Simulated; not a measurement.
The cell comes from COD entry 4312726, which wasn't checked; take it as a given geometry.

Below is the log of a run of the program.

```
Ta: output.efg is read without spin–orbit coupling, which moves field gradients at and beside such atoms by some per cent and up to a factor of two; PAW files take it under magnetization.noncollinear and magnetization.spin_orbit
Engine: dft
Pseudopotentials: kind: paw
Pseudopotential: Ta, paw, valence charge 13, recommended cutoff 420 eV (normal)
Pseudopotential: Al, paw, valence charge 3, recommended cutoff 420 eV (normal)
Functional definition: SPW92
  exchange = slater_x
  correlation = pw_c
Crystal: 4 atoms, lattice volume = 63.005 Å³
Basis set: ecut = 420 eV, 1219 PW (Γ)
Bands: 15, of which v1, the nominal top of the filled ones, is band 11 counted from 1 (10 counted from 0)
Symmetry: 16 space group operations
Space group: I4/mmm (ITA 139), of the structure as read, at distance tolerance 4.0e-5 Å
k-points: 288 of 3375
Non-local potential: Ta, projectors of the file, l = 0: 3, l = 1: 2, l = 2: 2, l = 3: 1
Non-local potential: Al, projectors of the file, l = 0: 2, l = 1: 2, l = 2: 1
PAW form: soft (Blöchl's): semilocal exchange-correlation on the pseudo side does not see the compensation charge
PAW frozen core: Ta, regenerated for the run's functional, and the local potential with it (the file was generated under x = pbe(κ = 0.804, μ = 0.2195149727645171), c = pbe(β = 0.06672455060314922))
PAW frozen core: Al, regenerated for the run's functional, and the local potential with it (the file was generated under x = pbe(κ = 0.804, μ = 0.2195149727645171), c = pbe(β = 0.06672455060314922))
PAW one-centre angular grid: Ta, 590 points (default); XC on 64 Gauss nodes
PAW one-centre angular grid: Al, 110 points (default); XC on 64 Gauss nodes
Initial density: superposition of atomic densities (neutral atoms: chi_scale 0, normalization atom), corrected by the library's trained network
Initial wavefunctions: pseudopotential atomic-orbital guess
Functional: x = slater, c = lda
SCF iter   1: F=—  HF=-11222.544210 eV  |F-HF|=—  |Δ(HF+E_count)|=         —  Δρ=5.96e-3  dr2=4.23e-2  ethr=1.77e-3  ⟨swp⟩=5.9  Hψ=26241  notcnv=0
preconditioner: auto → Kerker (q_TF=auto, 2.289 Å⁻¹)  [metal: Δε(μ)=0.010 eV  Ē_g=6.036 eV  σ=0.050 eV  W_gap=0.05  n_scr=10 (ndim 8)  ℏωp=17.5 eV  f_vac=0.000  D(μ)=0.67/eV (n_scr^D=0)]
SCF iter   2: F=—  HF=-11222.536215 eV  |F-HF|=—  |Δ(HF+E_count)|=   8.00e-3  Δρ=2.56e-3  dr2=4.61e-3  ethr=1.92e-4  ⟨swp⟩=1.8  Hψ=7045  notcnv=0
SCF iter   3: F=—  HF=-11222.535155 eV  |F-HF|=—  |Δ(HF+E_count)|=   1.06e-3  Δρ=9.01e-4  dr2=4.88e-4  ethr=2.09e-5  ⟨swp⟩=1.9  Hψ=5104  notcnv=0
SCF iter   4: F=—  HF=-11222.535013 eV  |F-HF|=—  |Δ(HF+E_count)|=   1.42e-4  Δρ=1.26e-4  dr2=1.50e-5  ethr=2.22e-6  ⟨swp⟩=2.4  Hψ=6269  notcnv=0
SCF iter   5: F=—  HF=-11222.535008 eV  |F-HF|=—  |Δ(HF+E_count)|=   4.98e-6  Δρ=2.03e-5  dr2=3.43e-7  ethr=6.81e-8  ⟨swp⟩=2.1  Hψ=5948  notcnv=0
SCF iter   6: F=-11222.535008 eV  HF=-11222.535008 eV  |F-HF|=4.71e-10  |Δ(HF+E_count)|=   6.79e-8  Δρ=2.18e-6  dr2=2.42e-9  ethr=4.55e-10  ⟨swp⟩=9.0  Hψ=30390  notcnv=0
SCF 1 converged in 6 iterations: F = -11222.535008 eV  dr2 = 2.42e-9
  greatest PAW one-centre occupation: 1.000 electrons in one spin orbital (limit 2), on the Ta atom at site 0 (counted from 0), in its partial waves of l = 0
NSCF: frozen V_eff on 113 k-points
SCF converged after 6 iterations
Free energy (F): -11222.535008 eV
Harris-Foulkes:  -11222.535008 eV  (|F-HF|=4.71e-10)
Internal energy: -11222.529137 eV  (E = F + TS)
E sigma→0 (E₀):  -11222.532073 eV
Entropy (-TS):   -0.005871 eV (-1.468 meV/atom)
Fermi energy:    11.539810 eV
--- Per-component energies (eV) ---
  E_band       = -142.018213
  E_kinetic    = 439.541884
  E_local      = -969.488238  (includes V_loc(G=0)·N_el)
  E_nonlocal   = 53.953217
  E_hartree    = 379.795843
  E_xc         = -336.700929
  E_vxc        = -294.344705  (∫ρ·V_xc dr)
  E_paw        = -9479.713893  (= ΣΔE_a)
  E_vpaw       = -131.271743  (= ΣTr[D̂ρ^β])
  E_aug_tail   = 0.000137  (compensation charges beyond the density's cutoff)
  E_ewald      = -1310.343211
  E_core_change = 0.426052  (= ΣΔE_core)
  E_smearing   = -0.005871  (= −TS)
  E_closure    = -0.000000  (closes the sum)
  Σ components = -11222.535008   (vs F -11222.535008, Δ=0.00e0)
--- Forces (eV/Å), atoms counted from 1 ---
  atom   1  Ta     0.00000000     0.00000000     0.00000000
  atom   2  Al    -0.00000000     0.00000000     0.00000000
  atom   3  Al    -0.00000000     0.00000000     0.00000000
  atom   4  Al     0.00000000     0.00000000     0.00000000
  max |Σ_I F_I| component: 1.39e-17 eV/Å
--- Stress (GPa, compression-positive) ---
       -4.834520       0.000000       0.000000
        0.000000      -4.834520       0.000000
        0.000000       0.000000      -4.631065
  P = ⅓ Tr σ = -4.7667 GPa (-47.667 kbar)
--- PAW observables at the nuclei: V_zz in 10²¹ V/m², potentials from the cell's mean, atoms counted from 1 ---
  atom   1  Ta V_zz =   -23.636388   η = 0.0000   by run symmetry: allowed
            electrostatic potential = -14491.272003 V   contact ρ = 8123635.060924 e/Å³
  atom   2  Al V_zz =    +4.320172   η = 0.0000   by run symmetry: allowed
            electrostatic potential = -1235.525992 V   contact ρ = 9987.120224 e/Å³
  atom   3  Al V_zz =    -0.931296   η = 0.0000   by run symmetry: allowed
            electrostatic potential = -1235.506522 V   contact ρ = 9984.037471 e/Å³
  atom   4  Al V_zz =    -0.931296   η = 0.0000   by run symmetry: allowed
            electrostatic potential = -1235.506522 V   contact ρ = 9984.037471 e/Å³
--- Band table (eV; the first three rows and the last of 288) ---
  k-point 0: bands = ["-56.0669", "-22.6816", "-22.6816", "-22.5009", "0.6570", "7.5117", "8.5937", "8.6882", "9.3214", "9.3214", "11.6847", "12.8670", "12.8670", "13.1844", "13.5758"]
  k-point 1: bands = ["-56.0668", "-22.6838", "-22.6834", "-22.5006", "0.7583", "7.6050", "8.3518", "8.6578", "9.0344", "9.5813", "11.1184", "12.9894", "13.0308", "13.4651", "13.5844"]
  k-point 2: bands = ["-56.0666", "-22.6897", "-22.6885", "-22.4998", "1.0586", "7.8732", "7.9939", "8.4135", "8.5883", "9.9417", "10.0777", "13.1678", "13.2988", "13.3071", "14.4948"]
  k-point 287: bands = ["-56.0668", "-22.6842", "-22.6819", "-22.5058", "2.7913", "2.9561", "7.9924", "9.6658", "10.1465", "10.8399", "11.4190", "11.5067", "11.9412", "14.5653", "16.6054"]
--- Löwdin populations: 4 sites ---
  site symbol       q [e]
     0     Ta     12.9786
     1     Al      2.9092
     2     Al      2.9854
     3     Al      2.9854
  spilling = 0.006424 (of n_electrons = 22.000000)
--- Bader charges: 4 sites ---
  site symbol  charge [e]  shift [e]
     0     Ta     -0.9793     0.0037
     1     Al      0.3686     0.0048
     2     Al      0.3053     0.0005
     3     Al      0.3054     0.0005
  estimated error of the sums over rays = 1.0e-3 e
```

The cell and starting positions:

```
CELL_PARAMETERS angstrom
-1.92060 1.92060 4.27010
1.92060 -1.92060 4.27010
1.92060 1.92060 -4.27010
ATOMIC_POSITIONS crystal
Ta 0.50000 0.50000 0.00000
Al 0.00000 0.00000 0.00000
Al 0.75000 0.25000 0.50000
Al 0.25000 0.75000 0.50000
```

Parts of the input that the log doesn't repeat:

```yaml
  band_path:
    path:
      - [0.0, 0.0, 0.0]
      - [0.0, 0.0, 0.5]
      - [0.25, 0.25, 0.25]
      - [0.0, 0.5, 0.0]
      - [0.0, 0.0, 0.0]
      - [0.5, 0.5, -0.5]
      - [0.3005752183, 0.6994247817, -0.3005752183]
      - [-0.3005752183, 0.3005752183, 0.3005752183]
      - [0.0, 0.0, 0.0]
    npoints: 14
output:
  forces: true
  stress: true
  eigenvalues: true
  efg: { contact_densities: true }
  populations: true
  bader: true
  dos: { projected: true, de: 0.2, e_range: [-14, 8] }
  write_density: true
  write_potential: true
  elf: true
  volumetric_format: npy
```

(1) Write the input that produced this log.

## Answers

(1) 
```yaml
crystal:
  lattice:
    - [-1.9206, 1.9206, 4.2701]
    - [1.9206, -1.9206, 4.2701]
    - [1.9206, 1.9206, -4.2701]
  atoms:
    - { symbol: Ta, position: [0.5, 0.5, 0.0] }
    - { symbol: Al, position: [0.0, 0.0, 0.0] }
    - { symbol: Al, position: [0.75, 0.25, 0.5] }
    - { symbol: Al, position: [0.25, 0.75, 0.5] }
kpoints:
  mp_grid: { grid: [15, 15, 15] }
  band_path:
    path:
      - [0.0, 0.0, 0.0]
      - [0.0, 0.0, 0.5]
      - [0.25, 0.25, 0.25]
      - [0.0, 0.5, 0.0]
      - [0.0, 0.0, 0.0]
      - [0.5, 0.5, -0.5]
      - [0.3005752183, 0.6994247817, -0.3005752183]
      - [-0.3005752183, 0.3005752183, 0.3005752183]
      - [0.0, 0.0, 0.0]
    npoints: 14
scf:
  occupations: { method: fermi_dirac, width: 0.05 }
hamiltonian:
  xc: lda
  pseudopotentials: { kind: paw }
output:
  forces: true
  stress: true
  eigenvalues: true
  efg: { contact_densities: true }
  populations: true
  bader: true
  dos: { projected: true, de: 0.2, e_range: [-14, 8] }
  write_density: true
  write_potential: true
  elf: true
  volumetric_format: npy
```
This is the input that was run; digits and keys that the log doesn't show could differ in an equivalent one.

Run time: the run behind this (4 atoms in its input) needed 75 s on one thread of Arm Neoverse V2, with a peak memory of 0.54 GiB. The command was `dft run input.yaml --threads 1 --pin off --max-ram 4096MiB --backend cpu --events-out ev --progress --plain --runs-dir out`. The host was shared, and the program was a development build.
